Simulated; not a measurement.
**AgAu under changes of volume**

One of the cells (17.408 Å³/atom); the others are scaled copies at fixed shape and fractional positions:

```
Au Ag
1.0
     1.45759    0.84154    4.73064
    -1.45759    0.84154    4.73064
     0.00000   -1.68308    4.73064
Au Ag
1 1
Direct
  0.50000 0.50000 0.50000
  0.00000 0.00000 0.00000
```

The cell comes from a database or a generator and needn't be the stable form of this composition.

```yaml
Program: an electronic-structure code
Functional: PBEsol
Potentials_or_basis: all-electron LAPW, scalar-relativistic
Cutoff: 260 eV (chosen from the basis error)
Basis_error_allowed: 0.0005 eV/atom
k_mesh: 11 × 11 × 11
Occupations: fermi-dirac, width 0.05 eV
Spin: no spin polarisation
```

```csv
volume (Å³/atom),energy over the lowest point (meV/atom),pressure (GPa)
16.364,5.13,4.1
16.712,0.00,0.7
17.060,?,?
17.408,9.32,-4.8
17.756,22.08,-7.0
18.104,39.29,-8.9
18.453,60.35,-10.5
```

Task: What does the run at 17.060 Å³/atom give?

Result: Energy over the lowest point 1.69 meV/atom; pressure -2.2 GPa.

Worked out: A Birch-Murnaghan fit of order 3 (a polynomial in V^(-2/3)) to the other rows has its minimum at 16.79 Å³/atom with B0 = V·E''(V) = 147 GPa and B' = 5.9 at fixed shape and positions, which overstates the stiffness. It gives 1.70 meV/atom at 17.060 Å³/atom, against the run's 1.69, and -dE/dV = -2.2 GPa, against -2.2.

Energies are extrapolated to zero smearing.

The runs don't all hold the same shells in valence.

Time and hardware: 7 timed runs behind this (PBEsol single point; inputs of 2 atoms) needed 43 to 77 s of wall time each (median 51 s), on one thread of Intel Xeon Platinum 8488C (Sapphire Rapids). Launch command: `dft run input.yaml --threads 1 --pin off --max-ram 3072MiB --backend cpu --events-out ev --progress --plain --runs-dir out`. The hosts were shared, so the times are rough. The program was a development build.
